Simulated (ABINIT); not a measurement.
TaN:

```
CELL_PARAMETERS angstrom
0.00000 2.21132 2.21132
2.21132 0.00000 2.21132
2.21132 2.21132 0.00000
ATOMIC_POSITIONS crystal
Ta 0.50000 0.50000 0.50000
N 0.00000 0.00000 0.00000
```

The cell comes from a database or a generator and needn't be the stable form of this composition.

Base run:

* Program: ABINIT 10.8.3 (patched build)
* Functional: r2SCAN
* Potentials or basis: JTH PAW PBE v2.0
* Cutoff: 844 eV
* k mesh: 10 × 10 × 10
* Occupations: fermi-dirac, width 0.05 eV
* Spin: no spin polarisation

Its results: band gap on the k mesh none (metal or under the smearing width); pressure -3.9 GPa.

**Question.** After a change of settings the same cell gave: band gap on the k mesh none (metal or under the smearing width); pressure 2.9 GPa. Which change was it?
A. functional from r2SCAN to BLYP
B. functional from r2SCAN to revPBE
C. functional from r2SCAN to AM05
D. functional from r2SCAN to RPBE

**Answer.** D.

Caveats: the PAW data sets were made with another functional, which shifts forces and pressure a little.

Runs at the PBE level aren't shown here.

Run times: 10 timed runs behind this (inputs of 2 atoms) took 32 s to 2.4 min of wall time each (median 37 s), on one thread of Arm Neoverse V2. For example: AM05 single point, 35 s; r2SCAN single point, 2.4 min. Each time covers all that its run computed. The hosts were shared with other jobs, which can slow a run.
